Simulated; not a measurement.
# NiPt (P4/mmm): notebook

Aim: see how the results for NiPt move with the level of theory and the settings. Levels: LDA, PBE. Tasks: relaxation of cell and atoms.

Program: an electronic-structure code. These are calculated values, not measurements. Logs are shortened: lines on timing, memory, paths and dates and some standing lists are left out, and cuts for length are marked.

## Step 1: The crystal as given

The structure is tetragonal, space group P4/mmm (No. 123). Conventional cell: a = 2.710 Å, b = 2.710 Å, c = 3.578 Å, α = 90.00°, β = 90.00°, γ = 90.00°. Pt (site symmetry 4/mmm) is surrounded by 8 Ni at 2.62 Å and 4 Pt at 2.71 Å. Ni (site symmetry 4/mmm) is surrounded by 8 Pt at 2.62 Å and 4 Ni at 2.71 Å.

The cell comes from a database or a generator and needn't be the stable form of this composition.

## Step 2: Relaxation of cell and atoms, LDA, collinear spin, ferromagnetic start

input.yaml reads:

```yaml
crystal:
  lattice:
    - [2.7099397941, 0.0, 0.0]
    - [0.0, 2.7099397941, 0.0]
    - [0.0, 0.0, 3.57832]
  atoms:
    - { symbol: Pt, position: [0.0, 0.0, 0.0] }
    - { symbol: Ni, position: [0.5, 0.5, 0.5], spin: 1.0 }
kpoints:
  mp_grid: { grid: [7, 7, 6] }
scf:
  occupations: { method: fermi_dirac, width: 0.05 }
hamiltonian:
  xc: lda
  pseudopotentials: { kind: all_electron, lapw: { basis_error: 0.001 } }
magnetization:
  spin_polarized: true
output:
  forces: true
  stress: true
relax:
  f_tol: 0.02
  max_steps: 60
  cell: {}
```

Potentials or basis: all-electron LAPW, scalar-relativistic.

Launch:

```console
dft run input.yaml --threads 2 --pin off --max-ram 6144MiB --backend cpu --events-out ev --progress --plain --runs-dir out
```

Standard output:

```text
Warning: RAYON_NUM_THREADS=2 ignored (pool sized by the plan → 2); use --threads N
The last accepted step is kept in <dir> (removed where the run ends without a failure and the disk answers)
LAPW: plane waves up to 9.064 Å⁻¹, error target 1.0e-3 eV per atom; small_component_spin mean_spin; Ni in spheres of 1.240 Å, 18 of its electrons in bands, Dirac shells []; Pt in spheres of 1.303 Å, 42 of its electrons in bands, Dirac shells [] (how accurate: hamiltonian.pseudopotentials.lapw.basis_error, Limitations)
Engine: dft, aarch64-unknown-linux-gnu
Pseudopotentials: kind: all_electron
Pseudopotential: Pt, LAPW, valence charge 42, lapw/all_electron/scalar/gaussian/Pt, Koelling and Harmon's equation, gaussian nucleus
Pseudopotential: Ni, LAPW, valence charge 18, lapw/all_electron/scalar/gaussian/Ni, Koelling and Harmon's equation, gaussian nucleus
Functional definition: SPW92
  exchange = slater_x
  correlation = pw_c
Crystal: 2 atoms, lattice volume = 26.278 Å³
Basis set: ecut = 313.0057763414866 eV, 327 PW (Γ), exchange–correlation at level 2
Bands: 37, of which v1, the nominal top of the filled ones, is band 30 counted from 1 (29 counted from 0)
Symmetry: 16 space group operations
Space group: P4/mmm (ITA 123), of the structure as read, at distance tolerance 3.0e-5 Å
Magnetic group: BNS 123.339 (UNI 999), of the structure as read, at distance tolerance 3.0e-5 Å
k-points: 40 of 294
Non-local potential: Pt, projectors of the file, none
Non-local potential: Ni, projectors of the file, none
Initial density: superposition of atomic densities (chi_scale 0.1, normalization cell)
Starting moments: Σ|m| = 1 μB on 1 of 2 sites
Initial wavefunctions: plane waves of lowest kinetic energy (no species holds an atomic orbital)
Functional: x = slater, c = lda
iter 1 solved again at ethr=6.38e-3 eV; its pass at ethr=1.00e-1 eV (dr2=3.83e0 eV) is discarded
SCF iter   1: F=—  HF=-541997.122522 eV  |F-HF|=—  |Δ(HF+E_count)|=         —  Δρ=5.83e-2 (↑3.14e-2 ↓5.83e-2)  dr2=3.83e0  dr2_m=5.71e-2  M=0.817 μB ∫|m|=0.846 μB  β_m=0.30  ethr=6.38e-3  ⟨swp⟩=2.0  Hψ=18881  notcnv=0
Mixer restart at iter 1: flushing history
preconditioner: auto → Kerker (q_TF=auto, 3.131 Å⁻¹)  [metal: Δε(μ)=0.026 eV  Ē_g=12.314 eV  σ=0.050 eV  W_gap=0.13  n_scr=14 (ndim 8)  ℏωp=32.4 eV  f_vac=0.000  D(μ)=2.70/eV (n_scr^D=36)]
spin=Collinear: Kerker preconditioning applied to the charge; magnetization (m = ρ↑ − ρ↓) channel mixes plain (no charge-response kernel on spin).
iter 2 solved again at ethr=1.36e-4 eV; its pass at ethr=6.38e-3 eV (dr2=8.15e-2 eV) is discarded
SCF iter   2: F=—  HF=-541996.359238 eV  |F-HF|=—  |Δ(HF+E_count)|=   7.63e-1  Δρ=1.34e-2 (↑5.46e-3 ↓1.34e-2)  dr2=8.15e-2  dr2_m=1.16e-2  M=1.006 μB ∫|m|=1.036 μB  β_m=0.29  ethr=1.36e-4  ⟨swp⟩=2.0  Hψ=14995  notcnv=0
SCF iter   3: F=—  HF=-541996.241417 eV  |F-HF|=—  |Δ(HF+E_count)|=         —  Δρ=2.06e-2 (↑5.59e-3 ↓2.06e-2)  dr2=3.01e-1  dr2_m=2.27e-2  M=0.838 μB ∫|m|=0.865 μB  β_m=0.29  ethr=1.36e-4  ⟨swp⟩=2.0  Hψ=8904  notcnv=0
[... 118 lines left out ...]
SCF 6 converged in 8 iterations: F = -541996.256229 eV  dr2 = 1.64e-9
relax step   6: F+E_penalty+E_count = -541996.25622907 eV  Δ(F+E_penalty+E_count) = -1.625e-6 eV  max|allowed force component| = 1.874e-30 eV/Å  Δτ_max = 0.0000 Å  P = +0.006 GPa  Ω = 25.023 Å³  (8 SCF iters, accepted)
Basis set: ecut = 323.3862313922103 eV, 335 PW (Γ), exchange–correlation at level 2
iter 1 solved again at ethr=4.95e-12 eV; its pass at ethr=1.00e-1 eV (dr2=2.97e-9 eV) is discarded
SCF iter   1: F=—  HF=-541996.256235 eV  |F-HF|=—  |Δ(HF+E_count)|=         —  Δρ=3.93e-6 (↑3.93e-6 ↓3.64e-6)  dr2=6.22e-10  dr2_m=6.90e-12  M=0.850 μB ∫|m|=0.893 μB  β_m=0.65  ethr=1.00e-11 (applied; sched 4.95e-12)  ⟨swp⟩=5.6  Hψ=23561  notcnv=0  trunc=10  reapply=65
preconditioner: auto → none  [metal: Δε(μ)=0.002 eV  Ē_g=13.311 eV  σ=0.050 eV  W_gap=0.01  n_scr=2 (ndim 8)  ℏωp=33.2 eV  f_vac=0.000  D(μ)=2.80/eV (n_scr^D=36)]
SCF iter   2: F=—  HF=-541996.256235 eV  |F-HF|=—  |Δ(HF+E_count)|=   2.55e-8  Δρ=1.38e-6 (↑1.38e-6 ↓1.28e-6)  dr2=7.16e-11  dr2_m=1.20e-12  M=0.850 μB ∫|m|=0.893 μB  β_m=0.59  ethr=6.60e-12 (applied; sched 1.04e-12)  ⟨swp⟩=2.0  Hψ=8456  notcnv=0
SCF iter   3: F=-541996.256235 eV  HF=-541996.256235 eV  |F-HF|=1.05e-9  |Δ(HF+E_count)|=   7.92e-9  Δρ=9.08e-7 (↑4.80e-7 ↓9.08e-7)  dr2=7.52e-10  dr2_m=1.56e-11  M=0.850 μB ∫|m|=0.893 μB  ethr=6.60e-12 (applied; sched 1.00e-12)  ⟨swp⟩=2.0  Hψ=8456  notcnv=0
SCF 7 converged in 3 iterations: F = -541996.256235 eV  dr2 = 7.52e-10
relax step   7: F+E_penalty+E_count = -541996.25623480 eV  Δ(F+E_penalty+E_count) = -5.735e-6 eV  max|allowed force component| = 1.676e-30 eV/Å  Δτ_max = 0.0000 Å  P = +0.006 GPa  Ω = 25.023 Å³  stress off target by 9.19e-3 GPa  SCF on the basis re-selected at this cell (its energy is not comparable with the rows above)  (3 SCF iters)
basis re-selected at this cell: Δ(F+E_penalty+E_count) = -5.735e-6 eV, ΔP = +0.000 GPa vs the last step (what re-selecting the basis moved, after the strain that the cell walked since its last selection, with what the two solves' SCF thresholds leave and, on support functions, any second-order correction that the steps lacked; it is no measure of the basis error at this ecutwfc). This SCF's stress stands 9.19e-3 GPa from its target on what of the cell is left free (relax.cell.stress_tol is 5.00e-2 GPa) and its largest allowed force component is 1.68e-30 eV/Å (relax.f_tol is 2.00e-2 eV/Å): within both
SCF converged after 3 iterations
Magnetization: 0.8498 μB (30.4249 up, 29.5751 down)
Absolute magnetization: 0.8933 μB (∫|ρ↑−ρ↓|)
Spin contamination: 0.0050 ħ² per cell (⟨S²⟩ above its minimum at these occupations)
Per-site moments (μB) at R_I (Å): [(0.29521732190547567, 1.2817202828380165), (0.5727594312942408, 1.2201206420816142)]
Free energy (F): -541996.256235 eV
Harris-Foulkes:  -541996.256235 eV  (|F-HF|=1.05e-9)
Internal energy: -541996.232737 eV  (E = F + TS)
E sigma→0 (E₀):  -541996.244486 eV
Entropy (-TS):   -0.023498 eV (-11.749 meV/atom)
Fermi energy:    25.243877 eV
--- Per-component energies (eV) ---
  E_band       = -3622.071911
  E_kinetic    = 610378.943052
  E_xc         = -11078.170502
  E_electrostatic = -1141297.005286  (all electrons and nuclei)
  E_smearing   = -0.023498  (= −TS)
  E_closure    = 0.000000  (closes the sum)
  E_atoms      = -541980.285782  (free atoms, spherical and without spin; not in F)
  Σ components = -541996.256235   (vs F -541996.256235, Δ=0.00e0)
  Basis errors (estimates in eV, not in F): energy 2.6e-4 per atom: plane waves 2.3e-4 (1.2e-4 summed), levels above the bands 1.4e-103, relativity 9.5e-9, radial functions 2.8e-5, core shells 1.2e-6; eigenvalues (radial functions only) 8.4e-7; not estimated: angular momenta, meshes, grids; target (lapw.basis_error) 1.0e-3; muffin-tin radii Ni 1.220 Å, Pt 1.282 Å
--- Forces (eV/Å), atoms counted from 1 ---
  atom   1  Pt     0.00000000     0.00000000     0.00000000
  atom   2  Ni    -0.00000000    -0.00000000    -0.00000000
  max |Σ_I F_I| component: 2.17e-30 eV/Å
--- Stress (GPa, compression-positive) ---
        0.005146      -0.000000      -0.000000
       -0.000000       0.005146      -0.000000
       -0.000000      -0.000000       0.009189
  P = ⅓ Tr σ = 0.0065 GPa (0.065 kbar)
--- Relaxed structure (6 steps of the walk, 6 accepted, 1 SCFs on fresh bases) ---
  F+E_penalty+E_count = -541996.25623480 eV   max|allowed force component| = 1.676e-30 eV/Å   (the final SCF, on the basis selected at the relaxed cell)
  cell:  # Å, volume = 25.0233 Å³
    - [2.6486369416916884, -4.004732598622156e-34, 0.0]
    - [-4.004732598622156e-34, 2.6486369416916884, 0.0]
    - [0.0, 0.0, 3.566973123181425]
  atoms:
    - { symbol: Pt, position: [-8.328410684593636e-37, 9.126550041867194e-36, 0.0] }
    - { symbol: Ni, position: [0.49999999999999994, 0.49999999999999994, 0.5] }
```

Run time: 1.7 min. Hardware: 2 threads of Arm Neoverse V2, shared host; peak memory 0.52 GiB.

Results:

```
Free energy                            : -541996.2562 eV
Relaxed volume                         : 12.51 Å³/atom
Relaxed cell                           : a = 2.649 Å, b = 2.649 Å, c = 3.567 Å, α = 90.00°, β = 90.00°, γ = 90.00°
Space group after relaxing (to 0.05 Å) : P4/mmm (No. 123)
Energy gained by relaxing              : 26.8 meV/atom
Ionic steps                            : 7
Pressure after relaxing                : 0.0 GPa
Net moment                             : 0.85 μB per cell
Absolute moment                        : 0.89 μB per cell
Site moments                           : Pt +0.30; Ni +0.57 μB
```

The path:
```tsv
step	energy change (eV)	largest force (eV/Å)	volume (Å³)
1	0.0000	0.0000	26.28
2	-0.0453	0.0000	24.54
3	-0.0535	0.0000	25.07
4	-0.0537	0.0000	25.02
5	-0.0537	0.0000	25.02
6	-0.0537	0.0000	25.02
7	-0.0537	0.0000	25.02
```

Final structure:
```cif
data_structure
_symmetry_space_group_name_H-M 'P 1'
_symmetry_Int_Tables_number 1
_cell_length_a 2.6486
_cell_length_b 2.6486
_cell_length_c 3.5670
_cell_angle_alpha 90.000
_cell_angle_beta 90.000
_cell_angle_gamma 90.000
_cell_volume 25.02
loop_
_atom_site_label
_atom_site_type_symbol
_atom_site_fract_x
_atom_site_fract_y
_atom_site_fract_z
_atom_site_occupancy
Pt1 Pt 0.00000 0.00000 0.00000 1
Ni1 Ni 0.50000 0.50000 0.50000 1
```

Caveat: the k mesh is thin for a metal, which can move the energy by tens of meV per atom.

## Step 3: Relaxation of cell and atoms, PBE, collinear spin, ferromagnetic start

input.yaml, as its differences from that of step 2:

```diff
@@ -13,3 +13,3 @@
 hamiltonian:
-  xc: lda
+  xc: pbe
   pseudopotentials: { kind: all_electron, lapw: { basis_error: 0.001 } }
```

Potentials or basis: all-electron LAPW, scalar-relativistic.

Launch:

```console
dft run input.yaml --threads 2 --pin off --max-ram 6144MiB --backend cpu --events-out ev --progress --plain --runs-dir out
```

It took 78 s on 2 threads of Arm Neoverse V2, shared host; peak memory 0.53 GiB.

Results (log left out):

```yaml
Free_energy: -542340.3728 eV
Relaxed_volume: 13.41 Å³/atom
Relaxed_cell: a = 2.705 Å, b = 2.705 Å, c = 3.665 Å, α = 90.00°, β = 90.00°, γ = 90.00°
Space_group_after_relaxing_to_0.05_Å: P4/mmm (No. 123)
Energy_gained_by_relaxing: 5.8 meV/atom
Ionic_steps: 6
Pressure_after_relaxing: 0.0 GPa
Net_moment: 1.02 μB per cell
Absolute_moment: 1.11 μB per cell
Site_moments: Pt +0.33; Ni +0.73 μB
```

The path:
```
step  energy change (eV)  largest force (eV/Å)  volume (Å³)
   1              0.0000                0.0000        26.28
   2             -0.0103                0.0000        26.93
   3             -0.0114                0.0000        26.85
   4             -0.0116                0.0000        26.82
   5             -0.0116                0.0000        26.82
   6             -0.0116                0.0000        26.82
```

Final structure:
```xyz
2
Lattice="2.7054 0.0000 0.0000 0.0000 2.7054 0.0000 0.0000 0.0000 3.6647" Properties=species:S:1:pos:R:3 pbc="T T T"
Pt    0.0000    0.0000    0.0000
Ni    1.3527    1.3527    1.8323
```

Caveat: the k mesh is thin for a metal, which can move the energy by tens of meV per atom.
